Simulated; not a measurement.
**Migration of Cu in GaP**

Level of theory: DFT PBE, scalar-relativistic, plane waves, PAW. Run with 420 eV cutoff, 2×3×3 k-mesh, shifted by half a step, Gaussian smearing of 0.02 eV, collinear spin.

In a supercell of 12 host sites, interstitial Cu hops to an equivalent place, moving 3.20 Å between the relaxed ends. Climbing-image nudged elastic band at fixed cell with images 0 (start) to 4 (end), the path measured over all atoms, converged to 0.05 eV/Å; the order of the saddle wasn't checked, and the small cell leaves errors of about a tenth of an eV.

With moments and this functional the run may sit in a state above the lowest one. The starting moments weren't kept.

Start:

```xyz
13
Lattice="0.0000 0.0000 6.3938 -5.8216 -3.3611 0.0000 5.8216 -3.3611 0.0000" Properties=species:S:1:pos:R:3 pbc="T T T"
Ga    0.0000   -2.2410    3.2220
Ga   -1.9413   -5.6012    3.2224
Ga   -3.8804   -2.2402    3.2223
Ga    3.8769   -4.4862    6.3649
Ga   -3.8759   -4.4861    6.3648
Ga    0.0006   -4.4774    6.3653
P     0.0004   -2.2294    5.5950
P    -1.9280   -5.6103    5.5952
P    -3.8924   -2.2490    5.5952
P     3.8793   -4.4822    2.3846
P    -3.8795   -4.4821    2.3844
P     0.0000   -4.4787    2.3851
Cu   -0.0003    0.0011    1.5324
```

Atom 13 jumps to (-0.001, 0.000, -1.664) Å.

Task: Give the energy along the band and the structure at its top.

Result:
```
image path (Å) E − E(0) (eV) Cu x (Å) Cu y (Å) Cu z (Å) force on Cu (eV/Å)
    0      0.00          0.000     0.000     0.001     1.532                0.01
    1      0.65          0.173     0.000    -0.001     0.892                0.38
    2      1.30          0.278     0.000     0.000     0.225                0.05
    3      2.25          0.172     0.000     0.000    -0.709                0.15
    4      3.20          0.000    -0.001     0.000    -1.664                0.01
```

Barrier 0.28 eV. Image 2:
```xyz
13
Lattice="0.0000 0.0000 6.3938 -5.8216 -3.3611 0.0000 5.8216 -3.3611 0.0000" Properties=species:S:1:pos:R:3 pbc="T T T"
Ga    0.0004   -2.2310    3.1521
Ga   -1.9314   -5.6072    3.1521
Ga   -3.8894   -2.2461    3.1521
Ga    3.7185   -4.5760    6.3970
Ga   -3.7176   -4.5759    6.3971
Ga    0.0003   -4.2935    6.3971
P     0.0004   -2.1513    5.5419
P    -1.8625   -5.6470    5.5419
P    -3.9584   -2.2859    5.5419
P     3.8777   -4.4840    2.3789
P    -3.8769   -4.4840    2.3789
P     0.0004   -4.4774    2.3789
Cu    0.0003   -0.0003    0.2253
```

Cost: 1 run of about 61 core-minutes, on Arm Neoverse V2 (shared hosts).